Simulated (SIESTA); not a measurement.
The system is BiBrO.

```xyz
6
Lattice="3.9160 0.0000 0.0000 0.0000 3.9160 0.0000 0.0000 0.0000 8.0770" Properties=species:S:1:pos:R:3 pbc="T T T"
Bi    1.9580    0.0000    6.8331
Bi    0.0000    1.9580    1.2439
Br    1.9580    0.0000    2.8027
Br    0.0000    1.9580    5.2743
O     1.9580    1.9580    0.0000
O     0.0000    0.0000    0.0000
```

Base run:

* Program: SIESTA 5.4.2
* Functional: BLYP
* Potentials or basis: PseudoDojo 0.4 standard (PBE files)
* Basis: DZP (energy shift 0.003 Ry; two zetas on semicore shells)
* Grid cutoff: 800 Ry
* Energy shift: 0.003 Ry
* k mesh: 7 × 7 × 4
* Occupations: fermi-dirac, width 0.05 eV
* Spin: no spin polarisation

Its results: band gap on the k mesh 2.14 eV, indirect (least direct gap 2.28 eV); pressure 10.9 GPa; largest force 1.203 eV/Å.

**Question.** The run is repeated on the same cell with these changes: functional from BLYP to LDA; potentials or basis from PseudoDojo 0.4 standard (PBE files) to PseudoDojo 0.4 standard (LDA files). What comes out?

**Answer.** Band gap on the k mesh 1.99 eV, indirect (least direct gap 2.14 eV); pressure -0.2 GPa; largest force 0.455 eV/Å.

Caveats: spin-orbit coupling is left out, which as a rule narrows the gap of such compounds by several tenths of an eV; the basis of atomic orbitals isn't converged, which shifts pressures, moduli and gaps; the potentials were made for another functional, which shifts forces and pressure (some runs).

Not every run made on this cell is shown here.

Wall times with 6 atoms in the input: LDA band structure, 2.2 min on one thread of Intel Xeon Platinum 8375C (Ice Lake); BLYP band structure, 4.5 min on one thread of Intel Xeon at 2.5 GHz (Skylake/Cascade Lake). Launch command of the longer: `siesta BiBrO.fdf > BiBrO.out 2>&1`. Each time covers all that its run computed. The hosts were shared, so the times are rough.
